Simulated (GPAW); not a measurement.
Input of a GPAW 26.7.0 run:

run.py

```python
from ase import Atoms
from ase.dft.bandgap import bandgap
from ase.io import write
from ase.units import GPa
from ase.parallel import parprint
from gpaw import GPAW, PW, setup_paths

setup_paths.insert(0, '.')

atoms = Atoms(['Sb', 'Sb', 'Mg', 'Mg', 'Mg'],
              cell=[[4.582, 0.0, 0.0],
                    [-2.291, 3.9681284001, 0.0],
                    [0.0, 0.0, 7.244]],
              scaled_positions=[[0.679793, 0.341875, 0.760644],
                                [0.335167, 0.666237, 0.238085],
                                [-0.003672, 0.012429, 0.001149],
                                [0.6618, 0.327157, 0.368874],
                                [0.32705, 0.674926, 0.631978]],
              pbc=True)

calc = GPAW(mode=PW(800),
            xc='PBEsol',
            kpts={'size': (7, 7, 4), 'gamma': True},
            occupations={'name': 'fermi-dirac', 'width': 0.05},
            nbands=47,
            convergence={'density': 1e-05, 'energy': 1e-05},
            maxiter=150,
            txt='gpaw.txt')
atoms.calc = calc
energy = atoms.get_potential_energy()
forces = atoms.get_forces()
stress = atoms.get_stress()
calc.write('gs.gpw')
write('result.traj', atoms)
parprint(f'Energy: {energy:.6f} eV')
parprint('Forces (eV/A):')
parprint(forces.round(4))
parprint('Stress (GPa):', (stress / GPa).round(3))
parprint('Fermi level:', round(calc.get_fermi_level(), 4), 'eV')
parprint(f'Gap: {bandgap(calc)[0]:.4f} eV, direct: {bandgap(calc, direct=True)[0]:.4f} eV')
```

Potentials or basis: PAW data sets generated in the run's folder for this functional, pw.

Command:

```console
$ gpaw-setup -f PBEsol Mg Sb
$ OMP_NUM_THREADS=1 mpirun -n 4 gpaw python run.py
```

Problem. What does it give for the pressure?

Solution. -0.3 GPa.

Problem. Predict the largest force.

Solution. 0.735 eV/Å.

Problem. Predict the band gap on the k mesh.

Solution. 0.40 eV, indirect (least direct gap 1.15 eV).

Forces on the atoms (eV/Å):
```
Sb  -0.354 -0.056  0.642
Sb  -0.070 -0.048 -0.573
Mg   0.032 -0.035 -0.013
Mg   0.044  0.135 -0.173
Mg   0.348  0.004  0.117
```

Caveat: spin-orbit coupling is left out, which moves the levels of the heavy elements; an odd mesh through Γ misses points on the zone boundary, where band edges often lie.

Cost: the PBEsol single point behind this (5 atoms in its input) needed 2.4 min of wall time on 4 MPI ranks of Arm Neoverse V2. The host was shared, so the time is rough.
